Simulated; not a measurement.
# MgBr2 (P-3m1): notebook

One crystal, MgBr2, is run at these levels: PBE, LDA; tasks: single point.

Everything below comes from runs of the program. Logs are shortened: lines on timing, memory, paths and dates and some standing lists are left out, and cuts for length are marked.

**1. The structure**

The structure is trigonal, space group P-3m1 (No. 164). Conventional cell: a = 3.810 Å, b = 3.810 Å, c = 6.260 Å, α = 90.00°, β = 90.00°, γ = 120.00°. Around Br (site symmetry 3m) lie 3 Mg at 2.70 Å. Mg (site symmetry -3m) has 6 Br at 2.70 Å as nearest neighbours.

**2. Single point, PBE**

input.yaml

```yaml
crystal:
  lattice:
    - [3.81, 0.0, 0.0]
    - [-1.905, 3.2995567884, 0.0]
    - [0.0, 0.0, 6.26]
  atoms:
    - { symbol: Br, position: [0.6666666667, 0.3333333333, 0.75] }
    - { symbol: Br, position: [0.3333333333, 0.6666666667, 0.25] }
    - { symbol: Mg, position: [0.0, 0.0, 0.0] }
hamiltonian:
  xc: pbe
  pseudopotentials: { kind: paw }
kpoints:
  mp_grid: { grid: [8, 8, 5] }
scf:
  occupations: { method: gaussian, width: 0.05 }
output:
  forces: true
  stress: true
  eigenvalues: true
  write_density: true
  write_potential: true
  elf: true
  volumetric_format: npy
```

Potentials or basis: built-in PAW.

Started as:

```bash
$ dft run input.yaml --threads 2 --pin off --max-ram 5632MiB --backend cpu --events-out ev --progress --plain --runs-dir out
```

Log:

```text
Warning: RAYON_NUM_THREADS=2 ignored (pool sized by the plan → 2); use --threads N
Engine: dft, x86_64-unknown-linux-gnu
Pseudopotentials: kind: paw
Pseudopotential: Br, paw, valence charge 7, recommended cutoff 420 eV (normal), Br.paw
Pseudopotential: Mg, paw, valence charge 10, recommended cutoff 420 eV (normal), Mg.paw
Functional definition: PBE
  parameter kappa = 0.804
  parameter beta = 0.06672455060314922
  exchange = pbe_x(kappa = kappa, mu = beta*pi^2/3)
  correlation = pbe_c(beta = beta)
Crystal: 3 atoms, lattice volume = 78.696 Å³
Basis set: ecut = 420 eV, 1521 PW (Γ), exchange–correlation on 54×54×90 points (8 copies of the dense FFT grid, shifted against one another)
Bands: 16, of which v1, the nominal top of the filled ones, is band 12 counted from 1 (11 counted from 0)
Symmetry: 12 space group operations
Space group: P-3m1 (ITA 164), of the structure as read, at distance tolerance 4.3e-5 Å
k-points: 40 of 320
Non-local potential: Br, projectors of the file, l = 0: 2, l = 1: 2, l = 2: 2
Non-local potential: Mg, projectors of the file, l = 0: 3, l = 1: 2, l = 2: 1
PAW form: soft (Blöchl's): semilocal exchange-correlation on the pseudo side does not see the compensation charge
PAW one-centre angular grid: Br, 110 points (default); XC on 64 Gauss nodes
PAW one-centre angular grid: Mg, 110 points (default); XC on 64 Gauss nodes
Initial density: superposition of atomic densities (neutral atoms: chi_scale 0, normalization atom), corrected by the library's trained network
Initial wavefunctions: pseudopotential atomic-orbital guess
Functional: x = pbe(κ = 0.804, μ = 0.2195149727645171), c = pbe(β = 0.06672455060314922)
SCF iter   1: F=—  HF=-7494.618274 eV  |F-HF|=—  |Δ(HF+E_count)|=         —  Δρ=5.04e-4  dr2=1.27e-4  ethr=1.77e-3  ⟨swp⟩=7.6  Hψ=3765  notcnv=0
preconditioner: auto → Resta (q_TF=auto, 2.238 Å⁻¹)  ε∞=3.0  [insulator: Δε(μ)=4.265 eV  Ē_g=11.801 eV  σ=0.050 eV  W_gap=1.00  n_scr=22 (ndim 8)  ℏωp=16.7 eV  f_vac=0.025  D(μ)=0.00/eV (n_scr^D=0)  ε∞_Penn≈3.0]
SCF iter   2: F=—  HF=-7494.618171 eV  |F-HF|=—  |Δ(HF+E_count)|=   1.03e-4  Δρ=3.27e-4  dr2=6.44e-5  ethr=5.27e-7  ⟨swp⟩=3.1  Hψ=1785  notcnv=0
SCF iter   3: F=—  HF=-7494.618210 eV  |F-HF|=—  |Δ(HF+E_count)|=   3.86e-5  Δρ=9.34e-5  dr2=4.44e-6  ethr=2.68e-7  ⟨swp⟩=2.0  Hψ=944  notcnv=0
SCF iter   4: F=—  HF=-7494.618213 eV  |F-HF|=—  |Δ(HF+E_count)|=   3.37e-6  Δρ=4.71e-5  dr2=1.44e-6  ethr=1.85e-8  ⟨swp⟩=2.0  Hψ=1021  notcnv=0
iter 5 did not close the SCF: its close was put off for the readings that it lacked (scf_convergence_deferred on its scf_iter line)
SCF iter   5: F=-7494.618213 eV  HF=-7494.618213 eV  |F-HF|=5.65e-9  |Δ(HF+E_count)|=   1.01e-7  Δρ=1.00e-5  dr2=4.19e-8  ethr=5.99e-9  ⟨swp⟩=2.0  Hψ=885  notcnv=0
SCF iter   6: F=-7494.618213 eV  HF=-7494.618213 eV  |F-HF|=1.29e-9  |Δ(HF+E_count)|=   1.12e-8  Δρ=3.05e-6  dr2=4.83e-9  ethr=1.74e-10  ⟨swp⟩=7.5  Hψ=4498  notcnv=0
SCF 1 converged in 6 iterations: F = -7494.618213 eV  dr2 = 4.83e-9
SCF converged after 6 iterations
Free energy (F): -7494.618213 eV
Harris-Foulkes:  -7494.618213 eV  (|F-HF|=1.29e-9)
Internal energy: -7494.618213 eV  (E = F + TS)
E sigma→0 (E₀):  -7494.618213 eV
Fermi energy:    5.004290 eV
--- Per-component energies (eV) ---
  E_band       = -398.519159
  E_kinetic    = 343.759000
  E_local      = -2330.529162  (includes V_loc(G=0)·N_el)
  E_nonlocal   = 236.091686
  E_hartree    = 825.031759
  E_xc         = -558.695891
  E_vxc        = -245.479500  (∫ρ·V_xc dr)
  E_paw        = -4786.303326  (= ΣΔE_a)
  E_vpaw       = -52.425063  (= ΣTr[D̂ρ^β])
  E_aug_tail   = -0.000008  (compensation charges beyond the density's cutoff)
  E_ewald      = -1223.972271
  E_smearing   = -0.000000  (= −TS)
  E_closure    = 0.000000  (closes the sum)
  Σ components = -7494.618213   (vs F -7494.618213, Δ=0.00e0)
--- Forces (eV/Å), atoms counted from 1 ---
  atom   1  Br    -0.00000000    -0.00000000     0.34413866
  atom   2  Br     0.00000000     0.00000000    -0.34413866
  atom   3  Mg    -0.00000000     0.00000000     0.00000000
  max |Σ_I F_I| component: 1.11e-16 eV/Å
--- Stress (GPa, compression-positive) ---
        1.158053       0.000000       0.000000
        0.000000       1.158053       0.000000
        0.000000       0.000000       0.076872
  P = ⅓ Tr σ = 0.7977 GPa (7.977 kbar)
--- Band table (eV; the first three rows and the last of 40) ---
  k-point 0: bands = ["-71.5564", "-38.3105", "-38.3105", "-38.3069", "-10.9505", "-10.3089", "-0.6436", "2.4294", "2.4294", "2.8163", "2.8163", "2.8694", "7.1392", "8.8944", "11.8963", "11.8963"]
  k-point 1: bands = ["-71.5564", "-38.3105", "-38.3105", "-38.3069", "-10.9045", "-10.3673", "-0.4284", "2.4137", "2.4589", "2.4589", "2.7850", "2.7850", "7.5763", "8.9195", "11.8143", "11.8143"]
  k-point 2: bands = ["-71.5564", "-38.3105", "-38.3105", "-38.3069", "-10.7972", "-10.4947", "0.0893", "1.5851", "2.5253", "2.5253", "2.7157", "2.7157", "8.3049", "8.9020", "11.7097", "11.7097"]
  k-point 39: bands = ["-71.5563", "-38.3130", "-38.3122", "-38.3064", "-10.1846", "-10.1514", "-0.2182", "0.1012", "0.5365", "0.9871", "2.1976", "2.3297", "9.0557", "10.0462", "10.3407", "12.1090"]
```

Wall time 1.7 s (2 threads of Intel Xeon Platinum 8259CL at 2.50GHz (Skylake/Cascade Lake), shared host); peak memory 0.4 GiB.

What came out:

| Quantity | Value |
| --- | --- |
| Free energy | -7494.6182 eV |
| Pressure | 0.8 GPa |
| Largest force | 0.344 eV/Å |
| Band gap on the k mesh | 4.27 eV, direct |

Forces in eV/Å, atoms in the order of the input:
```
Br   0.000  0.000  0.344
Br   0.000  0.000 -0.344
Mg   0.000  0.000  0.000
```

Caveat: odd divisions of the mesh miss points on the zone boundary, where band edges often lie, so the gap on the mesh can be too wide; the cell's inner coordinates are idealised or old, which leaves forces on the atoms; this functional lacks dispersion, which binds the layers, so the pressure and a relaxed spacing across them are unreliable. A hybrid or GW would open this gap; PBE tends to underestimate it.

**3. Single point, LDA**

Edit input.yaml of step 2 so:

```diff
@@ -10,3 +10,3 @@
 hamiltonian:
-  xc: pbe
+  xc: lda
   pseudopotentials: { kind: paw }
@@ -20,5 +20 @@
   eigenvalues: true
-  write_density: true
-  write_potential: true
-  elf: true
-  volumetric_format: npy
```

Potentials or basis: built-in PAW.

Started as:

```bash
$ dft run input.yaml --threads 2 --pin off --max-ram 5632MiB --backend cpu --events-out ev --progress --plain --runs-dir out
```

Wall time 1.3 s (2 threads of Intel Xeon Platinum 8259CL at 2.50GHz (Skylake/Cascade Lake), shared host); peak memory 0.38 GiB.

The run converged. Its results:

```
Free energy            : -7293.7979 eV
Pressure               : -2.6 GPa
Largest force          : 0.493 eV/Å
Band gap on the k mesh : 3.93 eV, direct
```

Forces in eV/Å, atoms in the order of the input:
```
Br   0.000  0.000  0.493
Br   0.000  0.000 -0.493
Mg   0.000  0.000  0.000
```

Stress tensor (GPa, compression positive):
```
-2.28  0.00  0.00
 0.00 -2.28  0.00
 0.00  0.00 -3.33
```

Levels at points of the mesh, in eV from the valence-band top:
```
            k point  band 10  band 11  band 12  band 13  band 14  band 15
 (0.00, 0.00, 0.00)    -0.05    -0.05     0.00     3.93     5.77     8.85
(0.00, -0.50, 0.00)    -1.27    -0.92    -0.45     5.21     6.36     6.67
```

Caveat: odd divisions of the mesh miss points on the zone boundary, where band edges often lie, so the gap on the mesh can be too wide; the cell's inner coordinates are idealised or old, which leaves forces on the atoms; the PAW data sets come from PBE, with cores solved anew for the run's functional, which leaves a small shift of forces and pressure. Expect the measured gap to be larger: semilocal functionals such as LDA lack the derivative discontinuity.
